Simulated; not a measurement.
Input and command of a calculation (plane waves; scalar-relativistic PAW potentials unless the input names others):

```yaml
crystal:
  lattice:
    - [9.0, 0.0, 0.0]
    - [0.0, 9.3, 0.0]
    - [0.0, 0.0, 5.1078325593]
  atoms:
    - { symbol: Ag, position: [0.5, 0.5, 0.0], spin: 0.5 }
    - { symbol: Br, position: [0.5, 0.5, 0.5], spin: 0.5 }
kpoints:
  mp_grid: { grid: [1, 1, 13] }
hamiltonian:
  xc: pbesol
  hubbard: { sites: [{ species: Ag, l: d, u_eff: 3.0 }], double_counting: fll }
  dispersion: d4
scf:
  occupations: { method: gaussian, width: 0.05 }
output:
  forces: true
  eigenvalues: true
  stress: true
magnetization:
  spin_polarized: true
relax:
  adjacent_minimum: "off"
  f_tol: 0.01
  max_steps: 45
  cell: { fix: [a, b, alpha, beta, gamma], stress_tol: 0.03 }
accuracy: medium
```

```bash
dft run input.yaml --threads 2 --pin off --max-ram 5120MiB --backend cpu --events-out ev --progress --plain --runs-dir out
```

Abridged log:
```
Basis set: ecut = 420 eV, 8385 PW (Γ), exchange–correlation on 128×128×72 points (8 copies of the dense FFT grid, shifted against one another)
Bands: 18, of which v1, the nominal top of the filled ones, is band 13 counted from 1 (12 counted from 0)
Symmetry: 8 space group operations
k-points: 7 of 13
SCF iter   1: F=—  HF=-10258.583232 eV  |F-HF|=—  |Δ(HF+E_count)|=         —  Δρ=9.73e-3 (↑9.73e-3 ↓8.14e-3) dr2=9.82e-1  dr2_m=2.28e-1  M=0.000 μB ∫|m|=0.088 μB  β_m=0.30  ethr=3.10e-3  ⟨swp⟩=6.8  Hψ=1372  notcnv=0
spin=Collinear: Resta preconditioning applied to the charge; magnetization (m = ρ↑ − ρ↓) channel mixes plain (no charge-response kernel on spin).
SCF iter   2: F=—  HF=-10258.350345 eV  |F-HF|=—  |Δ(HF+E_count)|=   2.33e-1  Δρ=6.23e-3 (↑5.67e-3 ↓6.23e-3) dr2=2.19e-1  dr2_m=1.17e-1  M=0.000 μB ∫|m|=0.066 μB  β_m=0.30  ethr=3.10e-3  ⟨swp⟩=2.5  Hψ=505  notcnv=0  defer=2
SCF iter   3: F=—  HF=-10258.303865 eV  |F-HF|=—  |Δ(HF+E_count)|=   4.65e-2  Δρ=4.38e-3 (↑3.84e-3 ↓4.38e-3) dr2=2.78e-2  dr2_m=5.97e-2  M=0.000 μB ∫|m|=0.052 μB  β_m=0.30  ethr=8.40e-4  ⟨swp⟩=2.9  Hψ=477  notcnv=0  defer=14
SCF iter   4: F=—  HF=-10258.310748 eV  |F-HF|=—  |Δ(HF+E_count)|=   6.88e-3  Δρ=2.95e-3 (↑2.95e-3 ↓2.69e-3) dr2=2.95e-3  dr2_m=3.05e-2  M=0.000 μB ∫|m|=0.040 μB  β_m=0.30  ethr=1.07e-4  ⟨swp⟩=2.5  Hψ=456  notcnv=0  defer=14
SCF iter   5: F=—  HF=-10258.317100 eV  |F-HF|=—  |Δ(HF+E_count)|=   6.35e-3  Δρ=2.04e-3 (↑2.04e-3 ↓1.96e-3) dr2=1.55e-4  dr2_m=1.56e-2  M=0.000 μB ∫|m|=0.030 μB  β_m=0.30  ethr=1.13e-5  ⟨swp⟩=2.0  Hψ=364  notcnv=0  defer=14
SCF iter   6: F=—  HF=-10258.320296 eV  |F-HF|=—  |Δ(HF+E_count)|=   3.20e-3  Δρ=1.44e-3 (↑1.43e-3 ↓1.44e-3) dr2=5.00e-5  dr2_m=8.06e-3  M=0.000 μB ∫|m|=0.023 μB  β_m=0.30  ethr=5.96e-7  ⟨swp⟩=2.0  Hψ=364  notcnv=0  defer=14
SCF iter   7: F=—  HF=-10258.322004 eV  |F-HF|=—  |Δ(HF+E_count)|=   1.71e-3  Δρ=1.03e-3 (↑1.03e-3 ↓1.03e-3) dr2=5.57e-7  dr2_m=4.16e-3  M=0.000 μB ∫|m|=0.018 μB  β_m=0.30  ethr=1.92e-7  ⟨swp⟩=2.0  Hψ=366  notcnv=0  defer=14
Mixer restart at iter 7: flushing history
spin-set hold released at iteration 7 (site moments contracting): the magnetisation degrees of freedom join the quasi-Newton model from the next iteration; the mixer history was flushed
SCF iter   8: F=—  HF=-10258.322827 eV  |F-HF|=—  |Δ(HF+E_count)|=   8.23e-4  Δρ=7.42e-4 (↑7.42e-4 ↓7.42e-4) dr2=2.68e-7  dr2_m=2.16e-3  M=0.000 μB ∫|m|=0.014 μB  β_m=0.65  ethr=3.85e-10  ⟨swp⟩=12.8  Hψ=1536  notcnv=0
   ...
SCF iter   5: F=-10258.385170 eV  HF=-10258.385170 eV  |F-HF|=1.46e-10  |Δ(HF+E_count)|=   1.58e-8  Δρ=4.04e-7 (↑3.79e-7 ↓4.04e-7) dr2=1.93e-9  dr2_m=2.35e-10  M=0.000 μB ∫|m|=0.000 μB  β_m=0.68  ethr=8.91e-11  ⟨swp⟩=2.0  Hψ=857  notcnv=0
SCF iter   6: F=-10258.385170 eV  HF=-10258.385170 eV  |F-HF|=1.27e-11  |Δ(HF+E_count)|=  5.51e-10  Δρ=1.14e-7 (↑5.62e-8 ↓1.14e-7) dr2=4.25e-11  dr2_m=1.15e-11  M=0.000 μB ∫|m|=0.000 μB  ethr=7.44e-12  ⟨swp⟩=1.1  Hψ=690  notcnv=0
the starting moments were not kept: the SCF closed with an absolute magnetisation of 1.5e-6 μB, where they sum to 1 μB in size (2 sites). That is at most 0.1 of that sum. Measured as dr2_m measures the in/out step, that magnetisation stands 2.8e-13 eV from none, at or under the dr2_threshold of 5.0e-8 eV: it is no larger than a step whose dr2_m would equal this threshold.
SCF 4 converged in 6 iterations: F = -10258.385170 eV  dr2 = 4.25e-11
relax step   4: F+E_penalty+E_count = -10258.38516980 eV  Δ(F+E_penalty+E_count) = -6.887e-4 eV  max|allowed force component| = 2.524e-29 eV/Å  Δτ_max = 0.0000 Å  P = -0.007 GPa  Ω = 410.916 Å³  energy of the carried Pulay correction = +4.264e-4 eV  fix = [a, b, alpha, beta, gamma]  reactions: a -0.004, b -0.004 GPa (6 SCF iters, dr2 threshold 4.99e-8 eV, accepted)
Initial wavefunctions: pseudopotential atomic-orbital guess (no wavefunctions were taken with the density)
SCF iter   1: F=—  HF=-10258.384590 eV  |F-HF|=—  |Δ(HF+E_count)|=         —  Δρ=1.66e-5 (↑1.66e-5 ↓1.66e-5) dr2=6.28e-7  dr2_m=1.15e-11  M=0.000 μB ∫|m|=0.000 μB  β_m=0.30  ethr=3.46e-7  ⟨swp⟩=3.9  Hψ=2182  notcnv=0
spin=Collinear: Resta preconditioning applied to the charge; magnetization (m = ρ↑ − ρ↓) channel mixes plain (no charge-response kernel on spin).
SCF iter   2: F=—  HF=-10258.384669 eV  |F-HF|=—  |Δ(HF+E_count)|=   7.95e-5  Δρ=1.12e-5 (↑1.12e-5 ↓1.12e-5) dr2=2.63e-7  dr2_m=6.08e-12  M=0.000 μB ∫|m|=0.000 μB  β_m=0.53  ethr=2.42e-9  ⟨swp⟩=2.1  Hψ=386  notcnv=0
SCF iter   3: F=—  HF=-10258.384669 eV  |F-HF|=—  |Δ(HF+E_count)|=   3.73e-7  Δρ=2.40e-6 (↑2.40e-6 ↓2.40e-6) dr2=1.41e-8  dr2_m=4.52e-13  M=0.000 μB ∫|m|=0.000 μB  β_m=0.54  ethr=1.01e-9  ⟨swp⟩=2.9  Hψ=436  notcnv=0
SCF iter   4: F=—  HF=-10258.384669 eV  |F-HF|=—  |Δ(HF+E_count)|=   2.10e-8  Δρ=3.69e-7 (↑3.69e-7 ↓3.68e-7) dr2=5.46e-10  dr2_m=4.24e-14  M=0.000 μB ∫|m|=0.000 μB  β_m=0.68  ethr=5.41e-11  ⟨swp⟩=2.0  Hψ=406  notcnv=0
SCF iter   5: F=—  HF=-10258.384669 eV  |F-HF|=—  |Δ(HF+E_count)|=  5.18e-10  Δρ=5.08e-8 (↑5.08e-8 ↓5.06e-8) dr2=2.29e-11  dr2_m=4.10e-15  M=0.000 μB ∫|m|=0.000 μB  β_m=0.65  ethr=2.10e-12  ⟨swp⟩=2.2  Hψ=411  notcnv=0
SCF iter   6: F=-10258.384669 eV  HF=-10258.384669 eV  |F-HF|=1.82e-12  |Δ(HF+E_count)|=    0.00e0  Δρ=8.71e-9 (↑8.65e-9 ↓8.71e-9) dr2=7.05e-13  dr2_m=8.53e-16  M=0.000 μB ∫|m|=0.000 μB  ethr=1.00e-12  ⟨swp⟩=7.6  Hψ=1195  notcnv=0
the starting moments were not kept: the SCF closed with an absolute magnetisation of 1.8e-8 μB, where they sum to 1 μB in size (2 sites). That is at most 0.1 of that sum. Measured as dr2_m measures the in/out step, that magnetisation stands 3.9e-17 eV from none, at or under the dr2_threshold of 7.2e-12 eV: it is no larger than a step whose dr2_m would equal this threshold.
SCF 5 converged in 6 iterations: F = -10258.384669 eV  dr2 = 7.05e-13
SCF converged after 6 iterations
Magnetization: 0.0000 μB (13.0000 up, 13.0000 down)
Absolute magnetization: 0.0000 μB (∫|ρ↑−ρ↓|, with the PAW one-centre terms)
Spin contamination: 0.0000 ħ² per cell (⟨S²⟩ above its minimum at these occupations)
Per-site moments (μB) at R_I (Å): [(-1.88293338e-9, 1.01256105), (0.0, 1.01256105)]
Free energy (F): -10258.384669 eV
Harris-Foulkes:  -10258.384669 eV  (|F-HF|=1.82e-12)
Internal energy: -10258.384669 eV  (E = F + TS)
E sigma→0 (E₀):  -10258.384669 eV
Fermi energy:    -3.702264 eV
  E_disp       = -0.048786  (pairwise vdW)
--- Forces (eV/Å), atoms counted from 1 ---
  atom   1  Ag     0.00000000     0.00000000     0.00000000
  atom   2  Br     0.00000000     0.00000000     0.00000000
--- Stress (GPa, compression-positive) ---
       -0.003885       0.000000       0.000000
        0.000000      -0.003898       0.000000
        0.000000       0.000000      -0.011353
  P = ⅓ Tr σ = -0.0064 GPa (-0.064 kbar)
Occupation matrices written to <dir>
--- Relaxed structure (4 steps of the walk, 4 accepted, 1 SCFs on fresh bases) ---
  F+E_penalty+E_count = -10258.38466947 eV   max|allowed force component| = 2.840e-29 eV/Å   (the final SCF, on the basis selected at the relaxed cell)
  cell:  # Å, volume = 410.9157 Å³
    - [9.0, 0.0, 0.0]
    - [0.0, 9.3, 0.0]
    - [0.0, 0.0, 4.90938691]
  atoms:
    - { symbol: Ag, position: [0.5, 0.49999999, 0.0] }
    - { symbol: Br, position: [0.5, 0.49999999, 0.49999999] }
```

Apart from outputs and empty bands, the input differs from a reference run on usual settings in hamiltonian.hubbard: not typed → {"sites": [{"species": "Ag", "l": "d", "u_eff": 3.0}], "double_counting": "fll"}; accuracy: not typed → "medium"; hamiltonian.dispersion: not typed → "d4"; basis.ecutwfc: 420 → not typed. The reference, at the same start, ended its own course with a relaxed volume of 203.97 Å³/atom, pressure -0.01 GPa (averaged over a cell that holds vacuum), largest force 0.000 eV/Å, gap on the mesh 2.50 eV. This run converged in 39 SCF iterations over all its steps (reference: 40) with an energy at zero smearing 39.56 meV/atom above the reference's (the Hamiltonian itself differs), a relaxed volume of 205.46 Å³/atom, pressure -0.01 GPa (averaged over a cell that holds vacuum), largest force 0.000 eV/Å, gap on the mesh 2.73 eV.

The run took 43 s on 2 threads of Arm Neoverse N1, with other jobs on the host, peak memory 0.61 GiB.